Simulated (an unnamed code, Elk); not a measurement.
**Code against code: ZrRu (Pm-3m)**

```
Zr Ru
1.0
     3.25300    0.00000    0.00000
     0.00000    3.25300    0.00000
     0.00000    0.00000    3.25300
Zr Ru
1 1
Direct
  0.50000 0.50000 0.50000
  0.00000 0.00000 0.00000
```

Cell and positions are as listed in the database, not relaxed. Both programs use PBEsol, scalar-relativistic bands, a 8×8×8 mesh for the density and a 16×16×16 mesh for the levels. Elk 11.2.3 with local patches: APW+lo, RKmax 7.5, extra and conduction local orbitals on the fine mesh. The unnamed code: LAPW with a basis error target of 1 meV/atom.

**Question.** How do the interband spectra along x compare, as means of ε₂ over windows of 3 eV (independent particles; Gaussian lines of σ = 0.15 eV in the unnamed code, Lorentzian lines of half width 0.14 eV in Elk)?

**Answer.** 

```csv
window (eV),Elk,unnamed code,unnamed code/Elk
3 to 6,16.99,17.77,1.05
6 to 9,3.81,3.54,0.93
9 to 12,1.75,1.68,0.96
12 to 15,1.82,1.79,0.99
15 to 18,1.95,2.00,1.03
```

Lorentzian tails move some weight between windows, most of all next to a gap or a strong peak.

Caveats: these sums move with the mesh, by several per cent and more for small sheets; Fermi surface not resolved by the mesh.

Wall time with 2 atoms in the input: PBEsol band structure in the unnamed code, 52 s, on one thread of Intel Xeon 6975P-C (Granite Rapids). The hosts were shared, so the times are rough. The unnamed code was a development build.
